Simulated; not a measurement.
**ScCu: do energies and stresses tell the same story?**

These are results of an electronic-structure code, DFT PBEsol, scalar-relativistic, plane waves, PAW, not measurements.

Cutoff 420 eV; k points 14×14×14 on the computed 2-atom cell (Γ-centred); Gaussian smearing, width 0.10 eV; no spin polarisation.

Relaxed cell: Pm-3m, a = 3.209 Å, b = 3.209 Å, c = 3.209 Å, α = 90.00°, β = 90.00°, γ = 90.00°, 2 atoms in the primitive cell. Whether it is the stable form of this composition wasn't checked.

Energies at zero smearing and pressures from the stress tensor, at volumes with shape and atoms relaxed:
```csv
V (Å³/atom),E − E(first) (meV/atom),P (GPa)
14.545,0.00,16.44
15.041,-42.85,11.32
15.537,-71.00,6.94
16.033,-86.58,3.20
16.529,-91.42,0.00
17.024,-87.05,-2.74
17.520,-74.81,-5.08
18.181,-48.23,-7.68
```

Problem. Check P = −dE/dV between neighbouring volumes, and get the bulk modulus from the pressures alone.

Solution. With 1 eV/Å³ = 160.2 GPa:
```tsv
middle V (Å³/atom)	−ΔE/ΔV (GPa)	mean P (GPa)
14.793	13.845	13.882
15.289	9.097	9.133
15.785	5.035	5.072
16.281	1.561	1.599
16.777	-1.411	-1.372
17.272	-3.953	-3.913
17.851	-6.443	-6.384
```

The two differ by 0.06 GPa at most. The mean of two end pressures misses the average over a step by about ΔV² P″/12, up to 0.07 GPa here; with that taken off 0.03 GPa remains. The stress is the derivative of the free energy, not of the energy at zero smearing, and with free energies 0.00 GPa remains. Around V = 16.529 Å³/atom, the two neighbours give B = −V ΔP/ΔV = 16.529 × 5.94 / 0.992 = 99.0 GPa, against B0 = 98.7 GPa from the Birch–Murnaghan fit of the energies.

Wall time of the runs with 2 atoms in the input, where recorded: PBEsol single point (8 runs), 3.2 to 17 s each on one thread of Arm Neoverse V2; PBEsol cell relaxation, 13 s on 2 threads of Intel Xeon Platinum 8259CL (Skylake/Cascade Lake). Launch command of the longest: `dft run input.yaml --threads 1 --pin off --max-ram 2560MiB --backend cpu --events-out ev --progress --plain --runs-dir out`. Each time covers all that its run computed. The hosts were shared, and the program was a development build.
